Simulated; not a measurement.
The system is EuMg2Sb2.

```
CELL_PARAMETERS angstrom
4.69500 0.00000 0.00000
-2.34750 4.06599 0.00000
0.00000 0.00000 7.72400
ATOMIC_POSITIONS crystal
Eu 0.00000 0.00000 0.00000
Sb 0.33333 0.66667 0.25290
Sb 0.66667 0.33333 0.74710
Mg 0.66667 0.33333 0.36920
Mg 0.33333 0.66667 0.63080
```

| Quantity | Value |
| --- | --- |
| Program | unnamed code |
| Task | relaxation of cell and atoms |
| Functional | revPBE |
| Potentials or basis | built-in PAW |
| Cutoff | 420 eV (not typed: the program's choice for these potentials) |
| k mesh | 7 × 7 × 4 |
| Occupations | fermi-dirac, width 0.05 eV |
| Spin | collinear spin, ferromagnetic start |
| Starting moments | [7.0, 0.0, 0.0, 0.0, 0.0] μB |

At the start: volume 29.49 Å³/atom.

Task: How do energy, volume and symmetry change on relaxing?

Result: It ends after 5 steps and the volume is 30.56 Å³/atom (+3.6 %); space group P-3m1 (No. 164, to 0.05 Å); moment 7.00 μB per cell.

The path:
```tsv
step	energy change (eV)	largest force (eV/Å)	volume (Å³)
1	0.0000	0.1300	147.45
2	-0.0228	0.1030	153.59
3	-0.0257	0.0208	152.92
4	-0.0259	0.0065	152.80
5	-0.0270	0.0064	152.80
```

Final structure:
```xyz
5
Lattice="4.7667 0.0000 0.0000 -2.3834 4.1281 0.0000 0.0000 0.0000 7.7654" Properties=species:S:1:pos:R:3 pbc="T T T"
Eu    0.0000    0.0000    0.0000
Sb    0.0000    2.7521    1.9519
Sb    2.3834    1.3760    5.8136
Mg    2.3834    1.3760    2.8684
Mg    0.0000    2.7521    4.8970
```

Caveat: the plane-wave basis is chosen anew once the cell has moved, so the energies of steps on either side of that aren't comparable; a cell with one magnetic atom can't hold antiferromagnetic order, which such compounds often take; without U or exact exchange the f levels are misplaced, which can close gaps and shift moments and volumes; the PAW data sets come from PBE, with cores solved anew for the run's functional, which leaves a small shift of forces and pressure.

Run time: the revPBE cell relaxation behind this (5 atoms in its input) needed 20 s (wall time) on 2 threads of AMD EPYC 9R45 (Zen 5), with a peak memory of 0.7 GiB. Launch command: `dft run input.yaml --threads 2 --pin off --max-ram 5632MiB --backend cpu --events-out ev --progress --plain --runs-dir out`. The host was shared, and the program was a development build.
